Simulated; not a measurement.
Write the native input for the program that does the following.

- Task: single point
- Functional: HSE06 form with a typed share of exact exchange
- Potentials or basis: built-in PAW
- Cutoff: 420 eV (not typed: the program's choice for these potentials)
- k mesh: 5 × 5 × 5
- Occupations: fermi-dirac, width 0.05 eV
- Spin: no spin polarisation
- Screening (1/Å): 0.2
- Share of exact exchange: 0.5

The system is SnGe3.

```
Sn Ge
1.0
    -2.18200    2.18200    4.44966
     2.18200   -2.18200    4.44966
     2.18200    2.18200   -4.44966
Sn Ge
1 3
Cartesian
  0.0000 0.0000 0.0000
  0.0000 0.0000 4.4497
  2.1820 0.0000 2.2248
  0.0000 2.1820 2.2248
```

The cell comes from a database or a generator and needn't be the stable form of this composition.

These files were run (other wordings do the same):

input.yaml

```yaml
crystal:
  lattice:
    - [-2.182002, 2.182002, 4.449662]
    - [2.182002, -2.182002, 4.449662]
    - [2.182002, 2.182002, -4.449662]
  atoms:
    - { symbol: Sn, position: [0.0, 0.0, 0.0] }
    - { symbol: Ge, position: [0.5, 0.5, 0.0] }
    - { symbol: Ge, position: [0.25, 0.75, 0.5] }
    - { symbol: Ge, position: [0.75, 0.25, 0.5] }
hamiltonian:
  xc: { exchange: pbe, correlation: pbe, exx: { coeff: 0.5, omega: 0.2 } }
  pseudopotentials: { kind: paw }
kpoints:
  mp_grid: { grid: [5, 5, 5] }
scf:
  occupations: { method: fermi_dirac, width: 0.05 }
output:
  forces: true
  stress: true
  eigenvalues: true
```

Potentials or basis: built-in PAW.

Command:

```bash
$ dft run input.yaml --threads 2 --pin off --max-ram 5632MiB --backend cpu --events-out ev --progress --plain --runs-dir out
```

It gave:

The pressure is -2.4 GPa and the band gap on the k mesh is none (metal or under the smearing width).

Caveat: the k mesh is coarse (spacing up to 0.41 Å⁻¹), so the values aren't converged, least of all with exact exchange; the PAW data sets come from PBE, with cores solved anew for the run's functional, which leaves a small shift of forces and pressure; the thresholds are loose for stress.

Run time: 100 s on 2 threads of Intel(R) Xeon(R) Processor @ 2.70GHz, with other jobs on the host, peak memory 2.1 GiB.
